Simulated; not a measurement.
## An input for LiAlPHO5

```yaml
crystal:
  lattice:
    - [5.092625, 0.0, 0.0]
    - [-0.724495, 5.211562, 0.0]
    - [-2.341523, -2.394901, 6.275074]
  atoms:
    - { symbol: Li, position: [0.74995, 0.393966, 0.313204] }
    - { symbol: Li, position: [0.25005, 0.606034, 0.686796] }
    - { symbol: Al, position: [0.0, 0.0, 0.0] }
    - { symbol: Al, position: [0.0, 0.0, 0.5] }
    - { symbol: H, position: [0.337852, 0.07085, 0.847473] }
    - { symbol: H, position: [0.662148, 0.92915, 0.152527] }
    - { symbol: P, position: [0.32716, 0.643139, 0.265247] }
    - { symbol: P, position: [0.67284, 0.356861, 0.734753] }
    - { symbol: O, position: [0.697469, 0.66566, 0.841458] }
    - { symbol: O, position: [0.302531, 0.33434, 0.158542] }
    - { symbol: O, position: [0.355114, 0.240227, 0.577373] }
    - { symbol: O, position: [0.644886, 0.759773, 0.422627] }
    - { symbol: O, position: [0.874567, 0.32357, 0.610135] }
    - { symbol: O, position: [0.125433, 0.67643, 0.389865] }
    - { symbol: O, position: [0.26392, 0.792517, 0.103765] }
    - { symbol: O, position: [0.73608, 0.207483, 0.896235] }
    - { symbol: O, position: [0.136044, 0.957713, 0.77436] }
    - { symbol: O, position: [0.863956, 0.042287, 0.22564] }
kpoints:
  mp_grid: { grid: [5, 5, 4] }
scf:
  occupations: { method: fermi_dirac, width: 0.3 }
  n_extra_bands: 0
  max_iter: 50
hamiltonian:
  xc: pbe
  pseudopotentials: { kind: paw }
output:
  forces: true
  stress: true
  populations: true
  efg:
    quadrupole_moments_barn: { Li: -0.0401, Al: 0.1466, H: 0.00285783, O: -0.02558 }
    contact_densities: true
```

```sh
dft run input.yaml --threads 1 --pin off --max-ram 2560MiB --backend cpu --events-out ev --progress --plain --runs-dir out
```

Question: Does this calculation finish, and if not, why?

Answer: The input was rejected before any iteration. The input holds no extra empty bands under a smearing of 0.3 eV. The program says:

```
Error: inconsistent input (scf.n_extra_bands, scf.occupations.method): n_bands = 42 leaves no empty band above the 42 bands per channel that the deck's 84 electrons occupy, and the occupations search for the Fermi level (a smearing at a finite width, or tetrahedra): a level found among occupied bands alone can fill a metal as an insulator; raise scf.n_extra_bands until at least 43 bands are solved (omitted, it auto-derives to 64) (see scf.n_extra_bands in the input reference)
```

Against a sound input the change was `scf.n_extra_bands`: not typed → 0; `scf.occupations`: {method: fermi_dirac, width: 0.02} → {method: fermi_dirac, width: 0.3}; `scf.max_iter`: not typed → 50.

With the sound settings the run converges and gives V_zz (10²¹ V/m²) Li 0.13 (η 0.89), Al3 -1.17 (η 0.84), Al4 -0.85 (η 1.00), H 3.33 (η 0.08), P -0.82 (η 0.14), O9 10.10 (η 0.35), among others; a site carries the number of its first atom in the input. The largest force is 0.3 eV/Å, so the atoms aren't at the calculated equilibrium and relaxing them would move these values. With these PAW files V_zz is typically within 2 to 3 % of all-electron values, but misses above 10 % occur on Li.
